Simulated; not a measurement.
# GaN: a line through an energy map

How does the energy of GaN (P6_3mc, No. 186; 4 atoms in the cell) vary with strain +e along x and -e along y, at engineering shear strain xy = −2.7 %?

The COD entry's cell or inner coordinates are ideal or old and differ from later refinements, so a difference from it is no clean test against experiment.

Computed with an electronic-structure code (DFT LDA, scalar-relativistic, plane waves, PAW, unless a step's input says otherwise).

**1. The structure to begin with**

Symmetry: P6_3mc, No. 186, hexagonal system. The conventional cell has a = 3.152 Å, b = 3.152 Å, c = 5.138 Å, α = 90.00°, β = 90.00°, γ = 120.00°. Ga (site symmetry 3m) has 4 N at 1.93 Å as nearest neighbours. N (site symmetry 3m) has 4 Ga at 1.93 Å as nearest neighbours.

As a file:

```cif
data_structure
_symmetry_space_group_name_H-M 'P 1'
_symmetry_Int_Tables_number 1
_cell_length_a 3.1517
_cell_length_b 3.1517
_cell_length_c 5.1383
_cell_angle_alpha 90.000
_cell_angle_beta 90.000
_cell_angle_gamma 120.000
_cell_volume 44.20
loop_
_atom_site_label
_atom_site_type_symbol
_atom_site_fract_x
_atom_site_fract_y
_atom_site_fract_z
_atom_site_occupancy
Ga1 Ga 0.33333 0.66667 0.99930 1
Ga2 Ga 0.66667 0.33333 0.49930 1
N1 N 0.33333 0.66667 0.37570 1
N2 N 0.66667 0.33333 0.87570 1
```

It is the result of an earlier relaxation at this level (volume 11.05 Å³/atom; gap on the mesh: 2.13 eV).

**2. Plan of the line**

The energy is mapped over two homogeneous strains (x along [1 0 0], y along [1 2 0], z along [0 0 1] of the conventional cell).

First coordinate, engineering shear strain xy: 7 values from −8.0 %. Second coordinate, strain +e along x and -e along y: 7 values from −11.0 %.

Nothing else is relaxed (fractional coordinates fixed). Energies count from the relaxed crystal. Points are written as (first, second).

**3. The run at (−2.7 %, −11.0 %)**

Contents of input.yaml:

```yaml
crystal:
  lattice:
    - [2.8049959543, -0.0420749393, 0.0]
    - [-1.4389359435, 3.0507110729, 0.0]
    - [0.0, 0.0, 5.1383140418]
  atoms:
    - { symbol: Ga, position: [0.3333333333, 0.6666666667, 0.9992962937] }
    - { symbol: Ga, position: [0.6666666667, 0.3333333333, 0.4992962937] }
    - { symbol: "N", position: [0.3333333333, 0.6666666667, 0.3757037063] }
    - { symbol: "N", position: [0.6666666667, 0.3333333333, 0.8757037063] }
basis:
  ecutwfc: 520.0
kpoints:
  mp_grid: { grid: [12, 12, 6] }
hamiltonian:
  xc: lda
  pseudopotentials: { kind: paw }
scf:
  occupations: { method: gaussian, width: 0.05 }
output:
  forces: true
  stress: true
  eigenvalues: true
```

Run with:

```sh
$ dft run input.yaml --threads 1 --pin off --max-ram 2048MiB --backend cpu --events-out ev --progress --plain --runs-dir out
```

Output, shortened:

```text
Warning: RAYON_NUM_THREADS=1 ignored (pool sized by the plan → 1); use --threads N
[...]
Pseudopotentials: kind: paw
Pseudopotential: Ga, paw, valence charge 13, recommended cutoff 420 eV (normal), Ga.paw
Pseudopotential: N, paw, valence charge 5, recommended cutoff 420 eV (normal), N.paw
Functional definition: SPW92
[...]
Crystal: 4 atoms, lattice volume = 43.659 Å³
Basis set: ecut = 520 eV, 1181 PW (Γ)
Bands: 22, of which v1, the nominal top of the filled ones, is band 18 counted from 1 (17 counted from 0)
Symmetry: 2 space group operations
Space group: P21 (ITA 4), of the structure as read, at distance tolerance 3.5e-5 Å
k-points: 296 of 864 (time reversal used)
[...]
SCF iter   1: F=—  HF=-8163.095944 eV  |F-HF|=—  |Δ(HF+E_count)|=         —  Δρ=1.29e-2  dr2=6.50e-2  ethr=1.77e-3  ⟨swp⟩=5.1  Hψ=26717  notcnv=0
[...]
SCF iter   6: F=-8163.075892 eV  HF=-8163.075892 eV  |F-HF|=5.60e-9  |Δ(HF+E_count)|=   6.10e-9  Δρ=4.59e-6  dr2=7.97e-9  ethr=2.78e-10  ⟨swp⟩=5.0  Hψ=27828  notcnv=0
[...]
SCF converged after 6 iterations
Free energy (F): -8163.075892 eV
[...]
E sigma→0 (E₀):  -8163.075892 eV
Fermi energy:    11.239575 eV
[...]
--- Forces (eV/Å), atoms counted from 1 ---
  atom   1  Ga     0.44399207     1.41639075     0.59555848
  atom   2  Ga    -0.44399207    -1.41639075     0.59555848
  atom   3  N      0.48148812     1.70616741    -0.59556270
  atom   4  N     -0.48148812    -1.70616741    -0.59556270
[...]
--- Stress (GPa, compression-positive) ---
       48.318223       4.538469       0.000000
        4.538469     -24.158494       0.000000
        0.000000       0.000000       0.951603
  P = ⅓ Tr σ = 8.3704 GPa (83.704 kbar)
--- Band table (eV; the first three rows and the last of 296) ---
  k-point 0: bands = ["-6.3378", "-5.3938", "-3.8182", "-3.7423", "-3.6397", "-3.6077", "-3.5654", "-3.4382", "-3.3904", "-3.2982", "-3.2857", "-1.8936", "2.5184", "8.1203", "9.3080", "9.8183", "9.9581", "10.8133", "11.6658", "13.2193", "18.7762", "19.4851"]
[...]
```

Run time: 71 s. Hardware: 1 thread of Arm Neoverse N1, shared host; peak memory 0.59 GiB.

That is 283 meV/atom from the zero.

**4. Grid point (−2.7 %, −7.3 %)**

input.yaml, as its differences from that of step 3:

```diff
@@ -2,4 +2,4 @@
   lattice:
-    - [2.8049959543, -0.0420749393, 0.0]
-    - [-1.4389359435, 3.0507110729, 0.0]
+    - [2.9206626414, -0.0420749393, 0.0]
+    - [-1.496769287, 2.9505407835, 0.0]
     - [0.0, 0.0, 5.1383140418]
```

Run with:

```sh
$ dft run input.yaml --threads 1 --pin off --max-ram 2048MiB --backend cpu --events-out ev --progress --plain --runs-dir out
```

Output, shortened:

```text
Warning: RAYON_NUM_THREADS=1 ignored (pool sized by the plan → 1); use --threads N
[...]
Pseudopotentials: kind: paw
Pseudopotential: Ga, paw, valence charge 13, recommended cutoff 420 eV (normal), Ga.paw
Pseudopotential: N, paw, valence charge 5, recommended cutoff 420 eV (normal), N.paw
Functional definition: SPW92
[...]
Crystal: 4 atoms, lattice volume = 43.956 Å³
Basis set: ecut = 520 eV, 1187 PW (Γ)
Bands: 22, of which v1, the nominal top of the filled ones, is band 18 counted from 1 (17 counted from 0)
Symmetry: 2 space group operations
Space group: P21 (ITA 4), of the structure as read, at distance tolerance 3.5e-5 Å
k-points: 296 of 864 (time reversal used)
[...]
SCF iter   1: F=—  HF=-8163.723019 eV  |F-HF|=—  |Δ(HF+E_count)|=         —  Δρ=1.32e-2  dr2=6.98e-2  ethr=1.77e-3  ⟨swp⟩=5.2  Hψ=26928  notcnv=0
[...]
SCF iter   6: F=-8163.701521 eV  HF=-8163.701521 eV  |F-HF|=4.25e-9  |Δ(HF+E_count)|=   1.48e-9  Δρ=3.63e-6  dr2=5.27e-9  ethr=2.78e-10  ⟨swp⟩=5.0  Hψ=28323  notcnv=0
[...]
SCF converged after 6 iterations
Free energy (F): -8163.701521 eV
[...]
E sigma→0 (E₀):  -8163.701521 eV
Fermi energy:    11.109301 eV
[...]
--- Forces (eV/Å), atoms counted from 1 ---
  atom   1  Ga     0.36913955     1.01872090     0.28725732
  atom   2  Ga    -0.36913955    -1.01872090     0.28725732
  atom   3  N      0.40616868     1.21390078    -0.28726181
  atom   4  N     -0.40616868    -1.21390078    -0.28726181
[...]
--- Stress (GPa, compression-positive) ---
       29.460122       4.481584       0.000000
        4.481584     -18.535872       0.000000
        0.000000       0.000000       0.528277
  P = ⅓ Tr σ = 3.8175 GPa (38.175 kbar)
--- Band table (eV; the first three rows and the last of 296) ---
  k-point 0: bands = ["-6.3224", "-5.3705", "-3.8072", "-3.7636", "-3.7038", "-3.6648", "-3.6274", "-3.4682", "-3.4460", "-3.3484", "-3.3390", "-1.9563", "2.4979", "8.3542", "9.3342", "9.4951", "9.8697", "10.3732", "11.8454", "13.7381", "18.8052", "19.8567"]
[...]
```

Run time: 58 s. Hardware: 1 thread of Arm Neoverse N1, shared host; peak memory 0.59 GiB.

That is 126 meV/atom from the zero.

**5. The run at (−2.7 %, −3.7 %)**

input.yaml, as its differences from that of step 4:

```diff
@@ -2,4 +2,4 @@
   lattice:
-    - [2.9206626414, -0.0420749393, 0.0]
-    - [-1.496769287, 2.9505407835, 0.0]
+    - [3.0360141605, -0.0420749393, 0.0]
+    - [-1.5544450465, 2.8506434377, 0.0]
     - [0.0, 0.0, 5.1383140418]
```

Run with:

```sh
$ dft run input.yaml --threads 1 --pin off --max-ram 2048MiB --backend cpu --events-out ev --progress --plain --runs-dir out
```

Output, shortened:

```text
Warning: RAYON_NUM_THREADS=1 ignored (pool sized by the plan → 1); use --threads N
[...]
Pseudopotentials: kind: paw
Pseudopotential: Ga, paw, valence charge 13, recommended cutoff 420 eV (normal), Ga.paw
Pseudopotential: N, paw, valence charge 5, recommended cutoff 420 eV (normal), N.paw
Functional definition: SPW92
[...]
Crystal: 4 atoms, lattice volume = 44.134 Å³
Basis set: ecut = 520 eV, 1181 PW (Γ)
Bands: 22, of which v1, the nominal top of the filled ones, is band 18 counted from 1 (17 counted from 0)
Symmetry: 2 space group operations
Space group: P21 (ITA 4), of the structure as read, at distance tolerance 3.5e-5 Å
k-points: 296 of 864 (time reversal used)
[...]
SCF iter   1: F=—  HF=-8164.090993 eV  |F-HF|=—  |Δ(HF+E_count)|=         —  Δρ=1.32e-2  dr2=7.25e-2  ethr=1.77e-3  ⟨swp⟩=5.2  Hψ=26953  notcnv=0
[...]
SCF iter   6: F=-8164.068692 eV  HF=-8164.068692 eV  |F-HF|=2.68e-8  |Δ(HF+E_count)|=   3.86e-7  Δρ=1.45e-5  dr2=9.60e-8  ethr=2.78e-10  ⟨swp⟩=3.1  Hψ=25411  notcnv=0
[...]
SCF converged after 6 iterations
Free energy (F): -8164.068692 eV
[...]
E sigma→0 (E₀):  -8164.068692 eV
Fermi energy:    10.999182 eV
[...]
--- Forces (eV/Å), atoms counted from 1 ---
  atom   1  Ga     0.29667172     0.56874109     0.08520464
  atom   2  Ga    -0.29667172    -0.56874109     0.08520464
  atom   3  N      0.33320973     0.66726033    -0.08519535
  atom   4  N     -0.33320973    -0.66726033    -0.08519535
[...]
--- Stress (GPa, compression-positive) ---
       13.517051       4.422035       0.000000
        4.422035     -10.484097       0.000000
        0.000000       0.000000       0.176882
  P = ⅓ Tr σ = 1.0699 GPa (10.699 kbar)
--- Band table (eV; the first three rows and the last of 296) ---
  k-point 0: bands = ["-6.3105", "-5.3529", "-3.7941", "-3.7752", "-3.7455", "-3.7032", "-3.6710", "-3.4869", "-3.4804", "-3.3774", "-3.3724", "-1.9963", "2.4844", "8.5714", "8.9830", "9.6730", "9.8118", "10.0552", "11.9431", "14.0914", "18.9351", "19.4771"]
[...]
```

It took 77 s on 1 thread of Arm Neoverse N1, shared host; peak memory 0.6 GiB.

That is 35 meV/atom from the zero.

**6. Grid point (−2.7 %, 0.0 %)**

input.yaml, as its differences from that of step 5:

```diff
@@ -2,4 +2,4 @@
   lattice:
-    - [3.0360141605, -0.0420749393, 0.0]
-    - [-1.5544450465, 2.8506434377, 0.0]
+    - [3.1516808476, -0.0420749393, 0.0]
+    - [-1.6122783901, 2.7504731483, 0.0]
     - [0.0, 0.0, 5.1383140418]
@@ -23 +23,5 @@
   eigenvalues: true
+  write_density: true
+  write_potential: true
+  elf: true
+  volumetric_format: npy
```

Run with:

```sh
$ dft run input.yaml --threads 1 --pin off --max-ram 2048MiB --backend cpu --events-out ev --progress --plain --runs-dir out
```

Output, shortened:

```text
[...]
SCF converged after 6 iterations
Free energy (F): -8164.190655 eV
[...]
E sigma→0 (E₀):  -8164.190655 eV
Fermi energy:    10.934812 eV
[...]
--- Forces (eV/Å), atoms counted from 1 ---
  atom   1  Ga     0.22972806     0.01142676     0.01058394
  atom   2  Ga    -0.22972806    -0.01142676     0.01058394
  atom   3  N      0.26578448     0.01151484    -0.01057622
  atom   4  N     -0.26578448    -0.01151484    -0.01057622
[...]
--- Stress (GPa, compression-positive) ---
        0.184764       4.374307       0.000000
        4.374307       0.170304       0.000000
        0.000000       0.000000       0.016934
  P = ⅓ Tr σ = 0.1240 GPa (1.240 kbar)
--- Band table (eV; the first three rows and the last of 296) ---
  k-point 0: bands = ["-6.3056", "-5.3458", "-3.7885", "-3.7746", "-3.7645", "-3.7091", "-3.6956", "-3.4937", "-3.4927", "-3.3865", "-3.3848", "-2.0110", "2.4793", "8.6965", "8.8192", "9.7832", "9.7890", "9.9009", "11.9687", "14.2009", "19.0424", "19.5619"]
[...]
```

Run time: 83 s. Hardware: 1 thread of Arm Neoverse N1, shared host; peak memory 0.59 GiB.

Density in a lattice plane of the grid's cell (edges 3.15 and 5.14 Å, at 0.333 of the third edge), which holds Ga and N.

Ten even steps from '0' (0.07 e/Å³) to '9' (41.74 e/Å³):
```
00000000000000
00000000000000
00000000000000
00000000000000
00000000000000
00000000000000
00000000000000
00000000010000
00000000254100
00000000498300
00000000254100
00000000010000
00000000000000
00000000000000
00000000000000
00000000000000
00000000000000
00000000000000
00000000000000
00000000000000
```
Columns run along the first of these edges and rows up along the second, over one cell in 14 and 20 even steps from the bottom left corner. Atoms in the plane (fractional): Ga at (0.67, 0.50), N at (0.67, 0.88).

ELF in the same plane.

Ten even steps from ' ' (0.02) to '@' (0.82):
```
==::::::--++%%@@%%####@@@@##
++::::::--**@@@@**::--##@@%%
++::..::--##@@@@++::--##@@%%
++::....--**%%@@%%##%%@@@@%%
--..    ::==##@@@@@@@@@@%%**
..      ..::==++********++--
..      ....::::::::::::::::
............::::..  ....::::
::------::::::..        ..::
--++++++==--::..  ....  ..::
==**####++--::..        ..::
++######**==--::..  ....::--
**######**++--::::::::::::--
++******++==--::..::....::--
--==++++==--......    ....::
::::----::..              ..
....::......              ..
....::::....::::--------::::
::::::::::::==**########++--
--::::::::==##@@@@@@@@@@%%++
```
Columns run along the first of these edges and rows up along the second, over one cell in 14 and 20 even steps from the bottom left corner. Atoms in the plane (fractional): Ga at (0.67, 0.50), N at (0.67, 0.88).

Both are smooth fields of the valence electrons: close to the nuclei they are not physical.

Outside the cores ELF peaks at 0.85 on the N–Ga line, 0.6 Å from N; 0.83 in the shell around N, 0.6 Å from N.

That is 4.0 meV/atom from the zero.

**7. Point (−2.7 %, 3.7 %)**

input.yaml, as its differences from that of step 6:

```diff
@@ -2,4 +2,4 @@
   lattice:
-    - [3.1516808476, -0.0420749393, 0.0]
-    - [-1.6122783901, 2.7504731483, 0.0]
+    - [3.2673475347, -0.0420749393, 0.0]
+    - [-1.6701117337, 2.6503028589, 0.0]
     - [0.0, 0.0, 5.1383140418]
@@ -23,5 +23 @@
   eigenvalues: true
-  write_density: true
-  write_potential: true
-  elf: true
-  volumetric_format: npy
```

Run with:

```sh
$ dft run input.yaml --threads 1 --pin off --max-ram 2048MiB --backend cpu --events-out ev --progress --plain --runs-dir out
```

Output, shortened:

```text
[...]
SCF converged after 6 iterations
Free energy (F): -8164.068248 eV
[...]
E sigma→0 (E₀):  -8164.068248 eV
Fermi energy:    10.985716 eV
[...]
--- Forces (eV/Å), atoms counted from 1 ---
  atom   1  Ga     0.17182606    -0.71921981     0.09137656
  atom   2  Ga    -0.17182606     0.71921981     0.09137656
  atom   3  N      0.20738699    -0.81890449    -0.09136667
  atom   4  N     -0.20738699     0.81890449    -0.09136667
[...]
--- Stress (GPa, compression-positive) ---
      -10.550660       4.342213       0.000000
        4.342213      13.637903      -0.000000
        0.000000      -0.000000       0.214572
  P = ⅓ Tr σ = 1.1006 GPa (11.006 kbar)
--- Band table (eV; the first three rows and the last of 296) ---
  k-point 0: bands = ["-6.3112", "-5.3539", "-3.7909", "-3.7759", "-3.7448", "-3.7118", "-3.6645", "-3.4852", "-3.4812", "-3.3772", "-3.3723", "-1.9953", "2.4850", "8.6159", "8.9346", "9.7053", "9.8144", "10.0213", "11.9501", "14.1127", "18.9765", "19.3100"]
[...]
```

It took 72 s on 1 thread of Arm Neoverse N1, shared host; peak memory 0.6 GiB.

That is 35 meV/atom from the zero.

**8. The run at (−2.7 %, 7.3 %)**

input.yaml, as its differences from that of step 7:

```diff
@@ -2,4 +2,4 @@
   lattice:
-    - [3.2673475347, -0.0420749393, 0.0]
-    - [-1.6701117337, 2.6503028589, 0.0]
+    - [3.3826990537, -0.0420749393, 0.0]
+    - [-1.7277874932, 2.550405513, 0.0]
     - [0.0, 0.0, 5.1383140418]
```

Run with:

```sh
$ dft run input.yaml --threads 1 --pin off --max-ram 2048MiB --backend cpu --events-out ev --progress --plain --runs-dir out
```

Output, shortened:

```text
[...]
SCF converged after 6 iterations
Free energy (F): -8163.696259 eV
[...]
E sigma→0 (E₀):  -8163.696259 eV
Fermi energy:    11.042174 eV
[...]
--- Forces (eV/Å), atoms counted from 1 ---
  atom   1  Ga     0.12621236    -1.70256079     0.36190884
  atom   2  Ga    -0.12621236     1.70256079     0.36190884
  atom   3  N      0.16123198    -1.90296085    -0.36189611
  atom   4  N     -0.16123198     1.90296085    -0.36189611
[...]
--- Stress (GPa, compression-positive) ---
      -18.615902       4.319048       0.000000
        4.319048      30.167564      -0.000000
        0.000000      -0.000000       0.984663
  P = ⅓ Tr σ = 4.1788 GPa (41.788 kbar)
--- Band table (eV; the first three rows and the last of 296) ---
  k-point 0: bands = ["-6.3302", "-5.3818", "-3.7830", "-3.7661", "-3.7081", "-3.7011", "-3.5951", "-3.4572", "-3.4456", "-3.3463", "-3.3371", "-1.9443", "2.5043", "8.6163", "9.0307", "9.6910", "9.8964", "10.1599", "11.9245", "13.9453", "18.8743", "19.0710"]
[...]
```

Run time: 58 s. Hardware: 1 thread of Arm Neoverse N1, shared host; peak memory 0.59 GiB.

That is 128 meV/atom from the zero.

**9. The run at (−2.7 %, 11.0 %)**

input.yaml, as its differences from that of step 8:

```diff
@@ -2,4 +2,4 @@
   lattice:
-    - [3.3826990537, -0.0420749393, 0.0]
-    - [-1.7277874932, 2.550405513, 0.0]
+    - [3.4983657408, -0.0420749393, 0.0]
+    - [-1.7856208367, 2.4502352236, 0.0]
     - [0.0, 0.0, 5.1383140418]
```

Run with:

```sh
$ dft run input.yaml --threads 1 --pin off --max-ram 2048MiB --backend cpu --events-out ev --progress --plain --runs-dir out
```

Output, shortened:

```text
[...]
SCF converged after 6 iterations
Free energy (F): -8163.057288 eV
[...]
E sigma→0 (E₀):  -8163.057288 eV
Fermi energy:    11.111009 eV
[...]
--- Forces (eV/Å), atoms counted from 1 ---
  atom   1  Ga     0.09574867    -3.04275970     0.87068326
  atom   2  Ga    -0.09574867     3.04275970     0.87068326
  atom   3  N      0.13012135    -3.34492943    -0.87066428
  atom   4  N     -0.13012135     3.34492943    -0.87066428
[...]
--- Stress (GPa, compression-positive) ---
      -23.905552       4.288093       0.000000
        4.288093      50.191254      -0.000000
        0.000000      -0.000000       2.626043
  P = ⅓ Tr σ = 9.6372 GPa (96.372 kbar)
--- Band table (eV; the first three rows and the last of 296) ---
  k-point 0: bands = ["-6.3650", "-5.4330", "-3.7570", "-3.7427", "-3.6897", "-3.6393", "-3.5006", "-3.4084", "-3.3821", "-3.2922", "-3.2788", "-1.8523", "2.5411", "8.7138", "9.1017", "9.7652", "10.0311", "10.2948", "11.9272", "13.7905", "18.7662", "19.0325"]
[...]
```

Run time: 69 s. Hardware: 1 thread of Arm Neoverse N1, shared host; peak memory 0.59 GiB.

That is 287 meV/atom from the zero.

**10. What came out**

| strain +e along x and -e along y (%) | step | energy (meV/atom) | slope (meV/atom per %) | pressure (GPa) | band gap on the k-mesh (eV) | largest force on an atom (eV/Å) |
| --- | --- | --- | --- | --- | --- | --- |
| −11.0 | 3 | 283 | −52 | 8.4 | 0.85 | 1.87 |
| −7.3 | 4 | 126 | −34 | 3.8 | 1.47 | 1.31 |
| −3.7 | 5 | 35 | −17 | 1.1 | 1.89 | 0.75 |
| 0.0 | 6 | 4.0 | 0 | 0.1 | 2.07 | 0.27 |
| 3.7 | 7 | 35 | 17 | 1.1 | 1.93 | 0.85 |
| 7.3 | 8 | 128 | 34 | 4.2 | 1.76 | 1.94 |
| 11.0 | 9 | 287 | 53 | 9.6 | 1.63 | 3.46 |

Energies count from the relaxed crystal. Slopes come from the forces (and the stress, where the cell changes), not from differences of energies.

**Reading.** The lowest point of the line is at 0.0 %, 4.0 meV/atom from the zero. A fit to energies and slopes at the lowest point and its two neighbours puts the minimum at 0.00 %, with a curvature of about 4.5 meV/atom per %². Divided by the reference volume, that is a stiffness of about 660 GPa for this pattern of strain, with the ions clamped. The highest point computed, at 11.0 %, lies 283 meV/atom above the lowest. This is one cut through a surface in two coordinates; the map's lowest point lies off it. With the other coordinates free, the energies away from the reference would be the same or lower.

These are semilocal Kohn-Sham gaps, which aren't the measured quantity. Such gaps usually fall short of the measured ones.
